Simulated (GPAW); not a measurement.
Runs of GPAW 26.7.0 on MoPt. The structure is hexagonal, space group P-6m2 (No. 187). The conventional cell has a = 2.821 Å, b = 2.821 Å, c = 4.527 Å, α = 90.00°, β = 90.00°, γ = 120.00°. Around Pt (site symmetry -6m2) lie 6 Mo at 2.79 Å and 6 Pt at 2.82 Å. Mo (site symmetry -6m2) is surrounded by 6 Pt at 2.79 Å and 6 Mo at 2.82 Å. The cell comes from a database or a generator and needn't be the stable form of this composition.

| task | level | potentials or basis | spin | cell | k mesh | optimizer | fmax | max steps | convergence | band path | gap on the mesh (eV) | pressure (GPa) | relaxed volume (Å³/atom) |
| --- | --- | --- | --- | --- | --- | --- | --- | --- | --- | --- | --- | --- | --- |
| relaxation of cell and atoms | PBEsol+D3(BJ)+ATM | PAW data sets generated in the run's folder for this functional, pw | off | relaxed | 8 × 8 × 4 | BFGS | 0.02 eV/Å | 60 | density=1e-05 forces=0.0001 | - | none | 0.0 | 14.65 |
| relaxation of cell and atoms | PBEsol+D3(BJ) | PAW data sets generated in the run's folder for this functional, pw | off | relaxed | 8 × 8 × 4 | BFGS | 0.02 eV/Å | 60 | density=1e-05 forces=0.0001 | - | none | -0.1 | (b) |
| band structure | PBEsol | PAW data sets generated in the run's folder for this functional, pw | SOC, no magnetisation | as given | 11 × 11 × 6 | - | - | - | - | GMKGALHA,LM,KH | - | (a) | - |
| relaxation of cell and atoms | PBEsol+D3 | PAW data sets generated in the run's folder for this functional, pw | off | relaxed | 8 × 8 × 4 | BFGS | 0.02 eV/Å | 60 | density=1e-05 forces=0.0001 | - | none | -0.1 | 14.61 |
| band structure | LDA | the program's PAW data sets (release 1.2.1) made for this functional, pw | off | as given | 9 × 9 × 5 | - | - | - | - | GMKGALHA,LM,KH | - | -16.4 | - |

Alike in all rows: cutoff (eV) 600; smearing fermi-dirac 0.05 eV.

Task: Estimate the missing entries.

Result: (a) -11.2; (b) 14.55.

Caveats: the real-space grid changes only in steps as the cell moves (some runs); pairwise dispersion overbinds metals, which lowers pressure and volume (some runs); spin-orbit coupling was added after a scalar SCF, so levels and gaps hold it while energy, forces, pressure and moments don't (some runs); this program's spin-orbit splittings come out too wide for heavy elements (some runs); spin-orbit coupling is left out, which moves the levels of the heavy elements (some runs).

A k mesh can miss the band edges, and rows without SOC leave out spin-orbit coupling on Mo, Pt.

A gap of «none» marks a metal or a gap under the smearing width.

Run times: 5 timed runs behind this (inputs of 2 atoms) needed 29 s to 1.7 min of wall time each (median 99 s), on one thread of Arm Neoverse V1 or Arm Neoverse V2. Of these: LDA band structure, 29 s; PBEsol band structure, 65 s; PBEsol+D3 cell relaxation, 99 s; PBEsol+D3(BJ) cell relaxation, 99 s. The times give a sense of scale, and aren't a controlled comparison. The hosts were shared with other jobs.
